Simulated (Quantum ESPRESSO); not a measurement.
## MgSi under changes of volume

One of the cells (17.355 Å³/atom); the others are scaled copies at fixed shape and fractional positions:

```xyz
2
Lattice="2.9084 0.0000 0.0000 0.0000 2.9084 0.0000 0.0000 0.0000 4.1034" Properties=species:S:1:pos:R:3 pbc="T T T"
Si    1.4542    1.4542    2.0517
Mg    0.0000    0.0000    0.0000
```

The cell comes from a database or a generator and needn't be the stable form of this composition.

```yaml
Program: Quantum ESPRESSO 7.5
Functional: PBE
Potentials_or_basis: SSSP 1.3 efficiency PBE
Cutoff: 748 eV
Density_cutoff: 5987 eV
k_mesh: 9 × 9 × 7
Occupations: fermi-dirac, width 0.05 eV
Spin: no spin polarisation
```

```tsv
volume (Å³/atom)	energy over the lowest point (meV/atom)	pressure (GPa)
16.314	12.64	4.3
16.661	?	?
17.008	1.08	1.2
17.355	0.00	-0.1
17.702	1.64	-1.3
18.049	5.74	-2.4
18.396	12.04	-3.3
```

Task: What does the run at 16.661 Å³/atom give?

Result: Energy over the lowest point 5.19 meV/atom; pressure 2.6 GPa.

Worked out: A Birch-Murnaghan fit of order 3 (a polynomial in V^(-2/3)) to the other rows has its minimum at 17.31 Å³/atom with B0 = V·E''(V) = 63 GPa and B' = 4.2 at fixed shape and positions, which overstates the stiffness. It gives 5.18 meV/atom at 16.661 Å³/atom, against the run's 5.19, and -dE/dV = 2.6 GPa, against 2.6.

Energies are extrapolated to zero smearing.

Timing: 7 timed runs behind this (PBE single point; inputs of 2 atoms) took 12 to 17 s of wall time each (median 13 s), on one thread of Arm Neoverse V1. Launch command: `OMP_NUM_THREADS=1 pw.x -in pw.in > pw.out`. The hosts were shared with other jobs.
